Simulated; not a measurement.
**TiAs: further runs on the relaxed cell**

One table from this session's results is given with a row withheld; the runs are named, their logs left out.

The COD entry's cell or inner coordinates are ideal or old and differ from later refinements, so a difference from it is no clean test against experiment.

Program: an electronic-structure code. Level of theory: DFT PBE, scalar-relativistic, plane waves, PAW. These are calculated values, not measurements.

## The structure to begin with

It takes space group P6_3/mmc (No. 194, hexagonal). Conventional cell: a = 3.649 Å, b = 3.649 Å, c = 12.097 Å, α = 90.00°, β = 90.00°, γ = 120.00°. Ti (site symmetry 3m) has 6 As at 2.54 to 2.65 Å as nearest neighbours. As (site symmetry -3m) is surrounded by 6 Ti at 2.54 Å. Around As (site symmetry -6m2) lie 6 Ti at 2.65 Å.

Structure file:

```
Ti As
1.0
     3.64898    0.00000    0.00000
    -1.82449    3.16011    0.00000
     0.00000    0.00000   12.09741
Ti As
4 4
Direct
  0.33333 0.66667 0.11722
  0.66667 0.33333 0.61722
  0.33333 0.66667 0.38278
  0.66667 0.33333 0.88278
  0.00000 0.00000 0.00000
  0.00000 0.00000 0.50000
  0.33333 0.66667 0.75000
  0.66667 0.33333 0.25000
```

It is the result of an earlier relaxation at this level (volume 17.44 Å³/atom; gap on the mesh: none (metal)).

The first run:

File input.yaml:

```yaml
crystal:
  lattice:
    - [3.6489788069, 0.0, 0.0]
    - [-1.8244894034, 3.1601083446, 0.0]
    - [0.0, 0.0, 12.0974139184]
  atoms:
    - { symbol: Ti, position: [0.3333333333, 0.6666666667, 0.1172163512] }
    - { symbol: Ti, position: [0.6666666667, 0.3333333333, 0.6172163512] }
    - { symbol: Ti, position: [0.3333333333, 0.6666666667, 0.3827836488] }
    - { symbol: Ti, position: [0.6666666667, 0.3333333333, 0.8827836488] }
    - { symbol: As, position: [0.0, 0.0, 0.0] }
    - { symbol: As, position: [0.0, 0.0, 0.5] }
    - { symbol: As, position: [0.3333333333, 0.6666666667, 0.75] }
    - { symbol: As, position: [0.6666666667, 0.3333333333, 0.25] }
basis:
  ecutwfc: 420
kpoints:
  mp_grid: { grid: [12, 12, 4] }
hamiltonian:
  xc: pbesol
scf:
  occupations: { method: gaussian, width: 0.1 }
output:
  forces: true
  stress: true
  eigenvalues: true
  write_density: true
  write_potential: true
  elf: true
  volumetric_format: npy
relax:
  adjacent_minimum: "off"
  f_tol: 0.005
  max_steps: 50
  cell: { stress_tol: 0.05 }
```

On the command line:

```bash
$ dft run input.yaml --threads 2 --pin off --max-ram 5120MiB --backend cpu --events-out ev --progress --plain --runs-dir out
```

Among the steps run: Relaxing with PBEsol; The cell under PBE+D3(BJ); The cell under LDA; The cell under r2SCAN.

One of the session's tables, all rows but one given; the rest of the session is left out.

It belongs to the step «One structure, several functionals». 

```
functional  a (Å)  b (Å)   c (Å)  volume (Å³/atom)
       PBE  3.649  3.649  12.097             17.44
    PBEsol  3.599  3.599  11.963             16.77
PBE+D3(BJ)  3.592  3.592  11.952             16.69
       LDA  3.565  3.565  11.861             16.32
    r2SCAN      ?      ?       ?                 ?
```

Q: Estimate the row for r2SCAN from the others.

The run gave: a (Å): 3.640; b (Å): 3.640; c (Å): 12.043; volume (Å³/atom): 17.27. In the column «a (Å)» it lies between PBEsol (3.599) and PBE (3.649).

Wall-clock times with 8 atoms in the input, where recorded: PBE cell relaxation, 66 s; PBE+D3(BJ) cell relaxation, 70 s; PBEsol cell relaxation, 78 s; LDA cell relaxation, 85 s; r2SCAN cell relaxation, 2.9 min. They ran on 2 threads of Arm Neoverse V2. This isn't a like-for-like benchmark. The hosts were shared with other jobs. The program was a development build.
